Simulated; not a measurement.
Density of states of V$_{2}$H (C2/m, a = 4.435 Å, b = 2.952 Å, c = 4.454 Å, α = 90.00°, β = 97.14°, γ = 90.00°), in states per eV and primitive cell, averaged over bins of 0.3 eV. All numbers below come from DFT PBE, scalar-relativistic, plane waves, PAW.

Plane waves to 420 eV, a k mesh through Γ of 18×18×10 on the computed 3-atom cell and Gaussian smearing (0.10 eV); no spin polarisation.

The cell is relaxed at this level. The states (both spins) are summed by tetrahedra on a 27×27×15 mesh at the self-consistent density. Energies are bin centres; the table starts no lower than −8 eV and ends at 6 eV, or lower where the solved bands end.

It is a metal at this level.

```csv
E − E_F (eV),total,V 3d,V 4s,H 1s,V 3p
-7.90,0.45,0.04,0.17,0.22,0.01
-7.60,0.52,0.07,0.16,0.26,0.02
-7.30,0.62,0.11,0.16,0.33,0.02
-7.00,0.81,0.20,0.15,0.44,0.02
-6.70,1.33,0.43,0.13,0.74,0.03
-6.40,1.57,0.60,0.06,0.87,0.03
-6.10,0.39,0.16,0.00,0.22,0.01
-5.80,0.00,0.00,0.00,0.00,0.00
-5.50,0.00,0.00,0.00,0.00,0.00
-5.20,0.00,0.00,0.00,0.00,0.00
-4.90,0.00,0.00,0.00,0.00,0.00
-4.60,0.05,0.01,0.04,0.00,0.00
-4.30,0.11,0.02,0.08,0.00,0.00
-4.00,0.16,0.04,0.11,0.01,0.00
-3.70,0.24,0.07,0.15,0.01,0.01
-3.40,0.71,0.39,0.29,0.01,0.01
-3.10,1.33,0.84,0.44,0.02,0.02
-2.80,1.64,1.11,0.46,0.03,0.02
-2.50,1.76,1.34,0.36,0.02,0.02
-2.20,1.78,1.47,0.23,0.03,0.02
-1.90,2.60,2.27,0.19,0.06,0.02
-1.60,3.31,2.94,0.16,0.09,0.02
-1.30,3.58,3.26,0.11,0.07,0.02
-1.00,3.69,3.30,0.14,0.08,0.02
-0.70,3.84,3.46,0.16,0.05,0.02
-0.40,3.12,2.84,0.14,0.01,0.01
-0.10,2.53,2.32,0.10,0.01,0.01
0.20,1.56,1.41,0.06,0.01,0.00
0.50,1.16,1.03,0.05,0.00,0.00
0.80,2.13,1.98,0.06,0.01,0.00
1.10,3.31,3.17,0.05,0.01,0.00
1.40,3.73,3.64,0.03,0.01,0.00
```

The columns after the total are the Löwdin projections on the occupied valence shells of the potentials. The rest of the total lies in shells that are empty in the free atom, which aren't projected, and between the atoms.

A ferromagnetic start lost its moments in a first run, so spin was left out; other magnetic orders weren't tried.

Time and hardware: 3 timed runs behind this took 4.1 to 74 s of wall time each, on one thread (processor not recorded). For example: PBE single point, 74 s. The program was a development build.
